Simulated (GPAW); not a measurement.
CuCl2:

```
Cu Cl
1.0
     4.52065    0.00000    0.00000
     0.00000    4.52065    0.00000
     0.00000    0.00000    4.31771
Cu Cl
1 2
Direct
  0.00000 0.00000 0.00000
  0.00000 0.50000 0.00000
  0.50000 0.00000 0.00000
```

Measurements of this composition are mostly on another form, of space group No. 12.

```yaml
Program: GPAW 26.7.0
Task: relaxation of cell and atoms
Functional: PBEsol
Dispersion: D4
Potentials_or_basis: PAW data sets generated in the run's folder for this functional
Cutoff: 600 eV
Basis: pw
k_mesh: 5 × 5 × 5
Occupations: fermi-dirac, width 0.05 eV
Spin: no spin polarisation
```

At the start: pressure -2.0 GPa; volume 29.41 Å³/atom.

Where does the relaxation end?

Over 11 steps the energy falls by 18.3 meV/atom and the volume is 24.38 Å³/atom (-17.1 %); space group P4/mmm (No. 123, to 0.05 Å).

The path:
```csv
step,energy change (eV),largest force (eV/Å),pressure (GPa),volume (Å³)
1,0.0000,0.0000,-1.97,88.24
2,-0.0062,0.0000,-1.74,87.78
3,-0.0239,0.0000,-0.05,84.75
4,-0.0243,0.0000,-0.18,84.90
5,-0.0250,0.0000,-0.33,84.95
6,-0.0270,0.0000,-0.64,84.63
7,-0.0312,0.0000,-1.06,83.22
8,-0.0386,0.0000,-1.59,79.21
9,-0.0437,0.0000,-1.49,74.80
10,-0.0519,0.0000,-0.72,73.47
11,-0.0549,0.0000,0.04,73.14
```

Final structure:
```
Cu Cl
1.0
     4.44501    0.00000    0.00000
     0.00000    4.44501    0.00000
     0.00000    0.00000    3.70183
Cu Cl
1 2
Direct
  0.00000 0.00000 0.00000
  0.00000 0.50000 0.00000
  0.50000 0.00000 0.00000
```

Caveat: with this Cu data set, volumes or pressures lay over 1.5 % or 2 GPa off other programs in two to four cells of ten; the real-space grid changes only in steps as the cell moves; the volume moved by over 15 % at a fixed basis, so the end points are rough; an odd number of electrons without spin polarisation forces a metal; a magnetic or distorted state may lie lower; the run has no spin polarisation.

Cost: the PBEsol+D4 cell relaxation behind this (3 atoms in its input) took 4.5 min of wall time on one thread of Arm Neoverse V1. The host was shared with other jobs, which can slow a run.
